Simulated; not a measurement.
Calculated with an electronic-structure code: Cu$_{2}$Sb, relaxation

Run with:

```bash
dft run input.yaml --threads 2 --pin off --max-ram 2560MiB --backend cpu --events-out ev --progress --plain --runs-dir out
```

Input:

```yaml
crystal:
  lattice:
    - [4.019213, 0.0, 0.0]
    - [0.0, 4.019213, 0.0]
    - [0.0, 0.0, 6.1327]
  atoms:
    - { symbol: Cu, position: [0.0, 0.0, 0.0] }
    - { symbol: Cu, position: [0.5, 0.5, 0.0] }
    - { symbol: Sb, position: [0.5, 0.0, 0.7] }
    - { symbol: Sb, position: [0.0, 0.5, 0.3] }
    - { symbol: Cu, position: [0.5, 0.0, 0.27] }
    - { symbol: Cu, position: [0.0, 0.5, 0.73] }
  symmetry: { tolerance: 0.0003 }
kpoints:
  mp_grid: { grid: [6, 6, 4], shift: [0, 0, 0] }
magnetization:
  noncollinear: true
  spin_orbit: true
scf:
  occupations: { method: gaussian, width: 0.0446 }
  lower_state_search: "off"
hamiltonian:
  pseudopotentials: { kind: paw_fr }
  xc: pbe
basis:
  ecutwfc: 420
  fft_grid_basis: typed
relax:
  max_steps: 80
  cell: { p_target: 20.0 }
output:
  forces: true
  stress: true
  eigenvalues: true
  bader: true
  populations: true
  elf: true
  write_potential: true
  volumetric_format: npy
  dos:
    e_range: [-12, 8]
    de: 0.05
    projected: { site_lists: { Cu: [Cu], Sb: [Sb] } }
    method: { smearing: { sigma: 0.1, scheme: gaussian } }
  write_density: true
checkpoint:
  read: saved_state
```

Origin of the cell: a database entry, scaled a little.

The saved state is a converged single point of the same cell.

Steps («new basis» is an SCF on plane waves selected anew at the same cell):

```json
{"step": "1", "ΔH (meV/atom)": "0.0", "max force component (eV/Å)": "0.132", "P (GPa)": "0.79", "volume (Å³)": "99.07", "SCF iterations": "10", "step was": "accepted"}
{"step": "2", "ΔH (meV/atom)": "-146.0", "max force component (eV/Å)": "0.257", "P (GPa)": "19.59", "volume (Å³)": "86.29", "SCF iterations": "9", "step was": "accepted"}
{"step": "3", "ΔH (meV/atom)": "-148.4", "max force component (eV/Å)": "0.164", "P (GPa)": "20.05", "volume (Å³)": "85.99", "SCF iterations": "7", "step was": "accepted"}
{"step": "4", "ΔH (meV/atom)": "-149.0", "max force component (eV/Å)": "0.009", "P (GPa)": "19.95", "volume (Å³)": "86.02", "SCF iterations": "6", "step was": "accepted"}
{"step": "5", "ΔH (meV/atom)": "-149.0", "max force component (eV/Å)": "0.001", "P (GPa)": "20.01", "volume (Å³)": "86.00", "SCF iterations": "6", "step was": "accepted"}
{"step": "6", "ΔH (meV/atom)": "-147.4", "max force component (eV/Å)": "0.003", "P (GPa)": "20.06", "volume (Å³)": "86.00", "SCF iterations": "9", "step was": "new basis"}
{"step": "7", "ΔH (meV/atom)": "-147.4", "max force component (eV/Å)": "0.001", "P (GPa)": "20.00", "volume (Å³)": "86.03", "SCF iterations": "6", "step was": "accepted"}
{"step": "8", "ΔH (meV/atom)": "-147.4", "max force component (eV/Å)": "0.001", "P (GPa)": "20.00", "volume (Å³)": "86.03", "SCF iterations": "5", "step was": "new basis"}
```

Step 1, with forces in eV/Å:

```xyz
6
Lattice="4.019 0.000 0.000 0.000 4.019 0.000 0.000 0.000 6.133" Properties=species:S:1:pos:R:3:forces:R:3 pbc="T T T" step=1
Cu    0.000    0.000    0.000    0.000    0.000    0.000
Cu    2.010    2.010    0.000    0.000    0.000    0.000
Sb    2.010    0.000    4.293    0.000    0.000    0.019
Sb    0.000    2.010    1.840    0.000    0.000   -0.019
Cu    2.010    0.000    1.656    0.000    0.000   -0.132
Cu    0.000    2.010    4.477    0.000    0.000    0.132
```

Step 2, with forces in eV/Å:

```xyz
6
Lattice="3.823 0.000 0.000 0.000 3.823 0.000 0.000 0.000 5.903" Properties=species:S:1:pos:R:3:forces:R:3 pbc="T T T" step=2
Cu    0.000    0.000    0.000    0.000    0.000    0.000
Cu    1.912    1.912    0.000    0.000    0.000    0.000
Sb    1.912    0.000    4.114    0.000    0.000   -0.171
Sb    0.000    1.912    1.789    0.000    0.000    0.171
Cu    1.912    0.000    1.627    0.000    0.000   -0.257
Cu    0.000    1.912    4.276    0.000    0.000    0.257
```

Step 3, with forces in eV/Å:

```xyz
6
Lattice="3.813 0.000 0.000 0.000 3.813 0.000 0.000 0.000 5.913" Properties=species:S:1:pos:R:3:forces:R:3 pbc="T T T" step=3
Cu    0.000    0.000    0.000    0.000    0.000    0.000
Cu    1.907    1.907    0.000    0.000    0.000    0.000
Sb    1.907    0.000    4.099    0.000    0.000    0.003
Sb    0.000    1.907    1.814    0.000    0.000   -0.003
Cu    1.907    0.000    1.609    0.000    0.000   -0.164
Cu    0.000    1.907    4.304    0.000    0.000    0.164
```

Step 8, with forces in eV/Å:

```xyz
6
Lattice="3.810 0.000 0.000 0.000 3.810 0.000 0.000 0.000 5.927" Properties=species:S:1:pos:R:3:forces:R:3 pbc="T T T" step=8
Cu    0.000    0.000    0.000    0.000    0.000    0.000
Cu    1.905    1.905    0.000    0.000    0.000    0.000
Sb    1.905    0.000    4.100    0.000    0.000    0.001
Sb    0.000    1.905    1.828    0.000    0.000   -0.001
Cu    1.905    0.000    1.593    0.000    0.000    0.000
Cu    0.000    1.905    4.335    0.000    0.000    0.000
```

```
Enthalpy lowered by     : 147.4 meV/atom
Volume change           : -13.16 %
Final pressure          : 20.00 GPa
Relaxation steps listed : 8
Gap on the mesh         : none (metal)
```

Caveats: no moments, though an odd count or open d shells may carry them; the relaxation held the start's symmetry, so the end may be a saddle point.

It ran for 14 min on 2 threads of Arm Neoverse N1, with other jobs on the host, peak memory 1.1 GiB, from a saved density.
